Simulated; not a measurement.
I need a short molecular-dynamics run of CsCdF₃, space group Pm-3m. Use the program through its Python package. Level of theory: LDA, PAW, cutoff 435 eV, 1×2×2 k-points, Fermi-Dirac smearing of 0.1 eV.

```yaml
crystal:
  lattice:
    - [4.48681, 0.00000, 0.00000]
    - [0.00000, 4.48681, 0.00000]
    - [0.00000, 0.00000, 4.48681]
  atoms:
    - { symbol: Cs, position: [0.00000, 0.00000, 0.00000] }
    - { symbol: Cd, position: [0.50000, 0.50000, 0.50000] }
    - { symbol: F, position: [0.00000, 0.50000, 0.50000] }
    - { symbol: F, position: [0.50000, 0.00000, 0.50000] }
    - { symbol: F, position: [0.50000, 0.50000, 0.00000] }
```

The script, `cscdf3.py`:
```python
# -*- coding: utf-8 -*-
'''Born-Oppenheimer dynamics of CsCdF3.'''

import json

import dft as az
from ase import Atoms
from ase.neighborlist import neighbor_list
import numpy as np

structure = (
    az.Lattice.cubic(4.486811)
    .space_group(221)
    .atom('Cs', (0.0, 0.0, 0.0))
    .atom('Cd', (0.5, 0.5, 0.5))
    .atom('F', (0.0, 0.5, 0.5))
)

# a small cell and a short run: a test of the set-up, no statistics
calculation = (
    structure.supercell(2, 1, 1).calculation()
    .functional('lda')
    .basis(16 * az.Ha)
    .kpoints(1, 2, 2)
    .occupations('fermi_dirac')
    .md('nvt_nose_hoover', timestep=3.0, steps=10, temperature=1200, thermostat_time=20, initial_velocities='maxwell_boltzmann', seed=763)
)
res = calculation.run(events_out='events.ndjson')
with open('events.ndjson') as stream:
    events = [json.loads(line) for line in stream]
steps = [e['data'] for e in events if e['event'] == 'md_step']
summary = res.report

for s in steps[::1]:
    print('%3d %7.1f fs  total %.4f eV  T %6.1f K' % (s['step'], s['time_fs'], s['lagrangian_ev'] + s['e_kin_ev'], s['temperature_k']))

temperature = np.array([s['temperature_k'] for s in steps])
print(f'mean temperature of the second half {temperature[len(steps) // 2 :].mean():.1f} K')

kept = np.array([s['conserved_ev'] for s in steps], float)
print(f'conserved energy drifts by {1000 * (kept[-1] - kept[0]) / len(res.lattice.sites):+.3f} meV/atom')

track = np.array([s['positions_ang'] for s in steps])
names = np.array([site.symbol for site in res.lattice.sites])
for name in sorted(set(names)):
    msd = ((track[:, names == name] - track[0, names == name]) ** 2).sum(axis=2).mean(axis=1)
    print(f'mean square displacement of {name} (A^2):', np.round(msd[:: max(len(msd) // 6, 1)], 4))

symbols = [site.symbol for site in res.lattice.sites]
pairs = np.concatenate([neighbor_list('d', Atoms(symbols, positions=s['positions_ang'], cell=res.lattice.cell_ang, pbc=True), 4.5) for s in steps[len(steps) // 2 :]])
counts, edges = np.histogram(pairs, bins=np.arange(0.5, 4.51, 0.25))
for low, count in zip(edges, counts / (len(symbols) * len(steps[len(steps) // 2 :]))):
    print(f'{low:4.2f}-{low + 0.25:4.2f} A  {count:6.2f} neighbours an atom')
```

```console
$ python cscdf3.py
DeckWarning: md: disabling space-group detection — thermal motion breaks the input geometry's symmetry, so no spatial operation reduces the k-mesh or symmetrises the density; time reversal is kept, so that k and −k are solved as one point where they differ [...]
  0     0.0 fs  total -32014.4923 eV  T 1200.0 K
  1     3.0 fs  total -32014.4923 eV  T 1190.8 K
  2     6.0 fs  total -32014.4916 eV  T 1164.0 K
  3     9.0 fs  total -32014.4888 eV  T 1122.3 K
  4    12.0 fs  total -32014.4818 eV  T 1070.9 K
  5    15.0 fs  total -32014.4682 eV  T 1017.5 K
  6    18.0 fs  total -32014.4449 eV  T  971.5 K
  7    21.0 fs  total -32014.4085 eV  T  943.0 K
  8    24.0 fs  total -32014.3537 eV  T  941.1 K
  9    27.0 fs  total -32014.2734 eV  T  972.7 K
 10    30.0 fs  total -32014.1586 eV  T 1041.5 K
mean temperature of the second half 981.2 K
conserved energy drifts by +0.141 meV/atom
mean square displacement of Cd (A^2): [0.     0.0003 0.0013 0.0029 0.005  0.0078 0.011  0.0146 0.0188 0.0233
 0.0284]
mean square displacement of Cs (A^2): [0.     0.0002 0.0007 0.0016 0.0028 0.0044 0.0064 0.0087 0.0114 0.0146
 0.0183]
mean square displacement of F (A^2): [0.     0.0011 0.0043 0.0094 0.0163 0.0246 0.034  0.0444 0.0556 0.0675
 0.0804]
0.50-0.75 A    0.00 neighbours an atom
0.75-1.00 A    0.00 neighbours an atom
1.00-1.25 A    0.00 neighbours an atom
1.25-1.50 A    0.00 neighbours an atom
1.50-1.75 A    0.00 neighbours an atom
1.75-2.00 A    0.00 neighbours an atom
2.00-2.25 A    1.20 neighbours an atom
2.25-2.50 A    1.20 neighbours an atom
2.50-2.75 A    0.00 neighbours an atom
2.75-3.00 A    0.77 neighbours an atom
3.00-3.25 A    6.23 neighbours an atom
3.25-3.50 A    2.23 neighbours an atom
3.50-3.75 A    0.67 neighbours an atom
3.75-4.00 A    2.43 neighbours an atom
4.00-4.25 A    0.63 neighbours an atom
4.25-4.50 A    4.93 neighbours an atom
```
(Warnings from the package without file and line, shortened.)

Total energies depend on the potentials; only differences at equal settings carry meaning. The conserved energy holds the terms of thermostat and barostat. The k-point mesh is coarse, and energy and stress weren't tested for convergence. This cell is a computed structure, which may not be the phase found in nature. A small cell, a coarse mesh and a very short run: it shows the set-up and gives no equilibrium averages. Wall time of the script: 23 s on 1 thread of Arm Neoverse V1 (shared host), peak memory 0.55 GiB.

(A comment or docstring line of the script was reworded after the run, the code is as it ran; lines on the test bed's own set-up are left out of the output.)
